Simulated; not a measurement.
Input and command of a calculation (plane waves; scalar-relativistic PAW potentials unless the input names others):

```yaml
crystal:
  lattice:
    - [5.6621939, 0.0, 0.0]
    - [0.0, 6.5088771, 0.0]
    - [0.0, 0.0, 3.75128962]
  atoms:
    - { symbol: Ni, position: [0.467336277, 0.5, 0.0213692312], spin: 1.6 }
    - { symbol: O, position: [0.3950176245, 0.5, 0.7894441564], spin: 0.32 }
    - { symbol: Ni, position: [0.532663723, 0.5, 0.3119641021], spin: 1.6 }
    - { symbol: O, position: [0.6049823755, 0.5, 0.543889177], spin: 0.32 }
    - { symbol: Ni, position: [0.5, 0.5917341135, 0.6666666667], spin: 1.6 }
    - { symbol: O, position: [0.5, 0.3867175637, 0.1666666667], spin: 0.32 }
    - { symbol: Ni, position: [0.5, 0.4082658865, 0.6666666667], spin: 1.6 }
    - { symbol: O, position: [0.5, 0.6132824363, 0.1666666667], spin: 0.32 }
basis:
  ecutwfc: 420
kpoints:
  mp_grid: { grid: [1, 1, 8] }
hamiltonian:
  xc: pbe
scf:
  occupations: { method: gaussian, width: 0.05 }
  max_iter: 100
output:
  forces: true
  eigenvalues: true
  stress: true
magnetization:
  spin_polarized: true
```

```bash
dft run input.yaml --threads 4 --pin off --max-ram 11264MiB --backend cpu --events-out ev --progress --plain --runs-dir out
```

Abridged log:
```
Basis set: ecut = 420 eV, 2723 PW (Γ), exchange–correlation on 80×90×54 points (8 copies of the dense FFT grid, shifted against one another)
Bands: 63, of which v1, the nominal top of the filled ones, is band 48 counted from 1 (47 counted from 0)
Symmetry: 4 space group operations
k-points: 5 of 8
SCF iter   1: F=—  HF=-24686.941783 eV  |F-HF|=—  |Δ(HF+E_count)|=         —  Δρ=2.72e-1 (↑1.31e-1 ↓2.72e-1) dr2=6.01e1  dr2_m=2.19e1  M=0.752 μB ∫|m|=0.755 μB  β_m=0.30  ethr=3.10e-3  ⟨swp⟩=9.8  Hψ=4171  notcnv=0
Mixer restart at iter 1: flushing history
SCF iter   2: F=—  HF=-24815.750152 eV  |F-HF|=—  |Δ(HF+E_count)|=    1.29e2  Δρ=1.71e-1 (↑9.65e-2 ↓1.71e-1) dr2=2.15e1  dr2_m=1.17e1  M=0.250 μB ∫|m|=0.293 μB  β_m=0.49  ethr=3.10e-3  ⟨swp⟩=4.9  Hψ=2027  notcnv=0  defer=66
spin=Collinear: Resta preconditioning applied to the charge; magnetization (m = ρ↑ − ρ↓) channel mixes plain (no charge-response kernel on spin).
SCF iter   3: F=—  HF=-25020.783706 eV  |F-HF|=—  |Δ(HF+E_count)|=    2.05e2  Δρ=8.26e-2 (↑4.33e-2 ↓8.26e-2) dr2=1.86e1  dr2_m=6.97e-1  M=0.843 μB ∫|m|=0.844 μB  β_m=0.54  ethr=3.10e-3  ⟨swp⟩=4.3  Hψ=2020  notcnv=0  defer=74
SCF iter   4: F=—  HF=-25069.440795 eV  |F-HF|=—  |Δ(HF+E_count)|=    4.87e1  Δρ=3.82e-2 (↑3.82e-2 ↓2.72e-2) dr2=2.91e0  dr2_m=3.58e-1  M=1.213 μB ∫|m|=1.221 μB  β_m=0.76  ethr=3.10e-3  ⟨swp⟩=4.5  Hψ=1660  notcnv=0  defer=81
SCF iter   5: F=—  HF=-25084.434725 eV  |F-HF|=—  |Δ(HF+E_count)|=    1.50e1  Δρ=3.39e-2 (↑1.33e-2 ↓3.39e-2) dr2=3.44e0  dr2_m=3.25e-1  M=0.481 μB ∫|m|=0.520 μB  β_m=0.73  ethr=3.04e-3  ⟨swp⟩=3.2  Hψ=1140  notcnv=0  defer=84
SCF iter   6: F=—  HF=-25089.921451 eV  |F-HF|=—  |Δ(HF+E_count)|=    5.49e0  Δρ=1.98e-2 (↑1.59e-2 ↓1.98e-2) dr2=3.88e-1  dr2_m=3.48e-1  M=0.244 μB ∫|m|=0.269 μB  β_m=0.87  ethr=3.04e-3  ⟨swp⟩=4.8  Hψ=1194  notcnv=0  defer=76
SCF iter   7: F=—  HF=-25089.789980 eV  |F-HF|=—  |Δ(HF+E_count)|=   1.31e-1  Δρ=1.15e-2 (↑7.53e-3 ↓1.15e-2) dr2=3.97e-1  dr2_m=3.96e-2  M=0.250 μB ∫|m|=0.260 μB  β_m=0.82  ethr=4.04e-4  ⟨swp⟩=3.6  Hψ=1234  notcnv=0  defer=84
SCF iter   8: F=—  HF=-25089.961857 eV  |F-HF|=—  |Δ(HF+E_count)|=   1.72e-1  Δρ=6.49e-3 (↑4.66e-3 ↓6.49e-3) dr2=9.91e-2  dr2_m=8.09e-3  M=0.200 μB ∫|m|=0.208 μB  β_m=0.63  ethr=4.04e-4  ⟨swp⟩=4.0  Hψ=1184  notcnv=0  defer=80
   ...
SCF iter  14: F=—  HF=-25089.975639 eV  |F-HF|=—  |Δ(HF+E_count)|=   7.75e-5  Δρ=1.10e-4 (↑5.63e-5 ↓1.10e-4) dr2=2.59e-5  dr2_m=7.03e-6  M=0.247 μB ∫|m|=0.248 μB  β_m=0.85  ethr=4.25e-8  ⟨swp⟩=3.0  Hψ=1070  notcnv=0  defer=76
SCF iter  15: F=—  HF=-25089.975660 eV  |F-HF|=—  |Δ(HF+E_count)|=   2.11e-5  Δρ=5.38e-5 (↑3.38e-5 ↓5.38e-5) dr2=7.12e-6  dr2_m=1.30e-6  M=0.255 μB ∫|m|=0.256 μB  β_m=0.82  ethr=2.70e-8  ⟨swp⟩=2.8  Hψ=1021  notcnv=0  defer=76
SCF iter  16: F=—  HF=-25089.975667 eV  |F-HF|=—  |Δ(HF+E_count)|=   6.73e-6  Δρ=1.70e-5 (↑1.55e-5 ↓1.70e-5) dr2=1.45e-6  dr2_m=1.10e-7  M=0.261 μB ∫|m|=0.262 μB  β_m=0.78  ethr=7.42e-9  ⟨swp⟩=3.0  Hψ=1070  notcnv=0  defer=76
SCF iter  17: F=—  HF=-25089.975667 eV  |F-HF|=—  |Δ(HF+E_count)|=   1.30e-7  Δρ=7.95e-6 (↑2.21e-6 ↓7.95e-6) dr2=1.12e-7  dr2_m=1.68e-8  M=0.261 μB ∫|m|=0.262 μB  β_m=0.86  ethr=1.51e-9  ⟨swp⟩=3.7  Hψ=1177  notcnv=0  defer=76
SCF iter  18: F=—  HF=-25089.975667 eV  |F-HF|=—  |Δ(HF+E_count)|=   1.30e-7  Δρ=3.53e-6 (↑3.53e-6 ↓2.44e-6) dr2=2.90e-8  dr2_m=2.42e-9  M=0.262 μB ∫|m|=0.262 μB  β_m=0.70  ethr=1.17e-10  ⟨swp⟩=5.8  Hψ=1452  notcnv=0  defer=76
SCF iter  19: F=—  HF=-25089.975667 eV  |F-HF|=—  |Δ(HF+E_count)|=   2.14e-9  Δρ=1.14e-6 (↑9.67e-7 ↓1.14e-6) dr2=1.92e-9  dr2_m=9.36e-10  M=0.262 μB ∫|m|=0.262 μB  β_m=0.77  ethr=3.03e-11  ⟨swp⟩=4.0  Hψ=1181  notcnv=0  defer=76
SCF iter  20: F=—  HF=-25089.975667 eV  |F-HF|=—  |Δ(HF+E_count)|=   2.14e-9  Δρ=6.62e-7 (↑6.61e-7 ↓6.62e-7) dr2=9.97e-10  dr2_m=2.03e-10  M=0.262 μB ∫|m|=0.262 μB  β_m=0.79  ethr=2.00e-12  ⟨swp⟩=19.3  Hψ=5967  notcnv=0
SCF iter  21: F=-25089.975667 eV  HF=-25089.975667 eV  |F-HF|=4.73e-11  |Δ(HF+E_count)|=  7.28e-12  Δρ=2.49e-7 (↑1.78e-7 ↓2.49e-7) dr2=1.12e-10  dr2_m=2.87e-11  M=0.262 μB ∫|m|=0.262 μB  ethr=1.04e-12  ⟨swp⟩=5.2  Hψ=2098  notcnv=0
Error: refused after 21 iterations: one_centre_occupation = 2.67e0 (threshold 2.00e0); read on the Ni atom at site 2 (counted from 0), in its partial waves of l = 1. The loop had accepted its state. The figure is how many electrons the atom's PAW partial-wave expansion lays in one spin orbital inside its sphere. Of a state that the partial waves describe, at an atom whose sphere does not reach far into another's, it is at most what a level can hold: about one, and more with the corrected tetrahedra; the threshold leaves room over one. Most likely the run has filled a ghost state, a level that  ...
```

Problem. The run was meant for a cell not far from equilibrium. What is wrong with this input?

Solution. The fault is a lattice far too small (lattice vectors times 0.529). Setting it back cures it. The SCF loop closed, but the program refused the state that it reached. A reference run of the cell with lattice vectors 10.7000 0.0000 0.0000; 0.0000 12.3000 0.0000; 0.0000 0.0000 7.0889 Å and the atoms in their places converged, and the end of its own relaxation has pressure -0.01 GPa (averaged over a cell that holds vacuum), largest force 0.006 eV/Å, gap on the mesh 0.03 eV.

Time: 6.2 s on 4 threads of Arm Neoverse V2, with other jobs on the host, peak memory 0.49 GiB.